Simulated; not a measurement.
The system is MgSi.

```
Si Mg
1.0
     5.33040   -1.48281    0.00000
     5.33040    1.48281    0.00000
    -1.65271    0.00000    4.48063
Si Mg
2 2
Direct
  0.34752 0.34752 0.15837
  0.65248 0.65248 0.84163
  0.10579 0.10579 0.31405
  0.89421 0.89421 0.68595
```

The cell comes from a database or a generator and needn't be the stable form of this composition.

- Program: an electronic-structure code
- Task: relaxation of cell and atoms
- Functional: PBEsol
- Potentials or basis: built-in PAW
- Cutoff: 420 eV (not typed: the program's choice for these potentials)
- k mesh: 9 × 9 × 6
- Occupations: fermi-dirac, width 0.05 eV
- Spin: no spin polarisation

At the start: volume 17.71 Å³/atom.

**Question.** Where does the relaxation end?

**Answer.** It ends after 7 steps and the volume is 17.42 Å³/atom (-1.6 %); space group C2/m (No. 12, to 0.05 Å).

The path:
```
step  energy change (eV)  largest force (eV/Å)  volume (Å³)
   1              0.0000                0.1777        70.83
   2             -0.0091                0.1325        69.43
   3             -0.0299                0.0495        69.91
   4             -0.0320                0.0228        69.53
   5             -0.0324                0.0110        69.70
   6             -0.0325                0.0049        69.69
   7             -0.0324                0.0050        69.69
```

Final structure:
```cif
data_structure
_symmetry_space_group_name_H-M 'P 1'
_symmetry_Int_Tables_number 1
_cell_length_a 5.3789
_cell_length_b 5.3789
_cell_length_c 4.7723
_cell_angle_alpha 109.296
_cell_angle_beta 109.296
_cell_angle_gamma 32.517
_cell_volume 69.69
loop_
_atom_site_label
_atom_site_type_symbol
_atom_site_fract_x
_atom_site_fract_y
_atom_site_fract_z
_atom_site_occupancy
Si1 Si 0.34741 0.34741 0.15992 1
Si2 Si 0.65259 0.65259 0.84008 1
Mg1 Mg 0.10585 0.10585 0.31534 1
Mg2 Mg 0.89415 0.89415 0.68466 1
```

Caveat: the plane-wave basis is chosen anew once the cell has moved, so the energies of steps on either side of that aren't comparable; the PAW data sets come from PBE, with cores solved anew for the run's functional, which leaves a small shift of forces and pressure.

The PBEsol cell relaxation behind this (4 atoms in its input) took 9.3 s of wall time on 2 threads of AMD EPYC 9R45 (Zen 5), with a peak memory of 0.53 GiB. Command: `dft run input.yaml --threads 2 --pin off --max-ram 5632MiB --backend cpu --events-out ev --progress --plain --runs-dir out`. The host was shared with other jobs. The program was a development build.
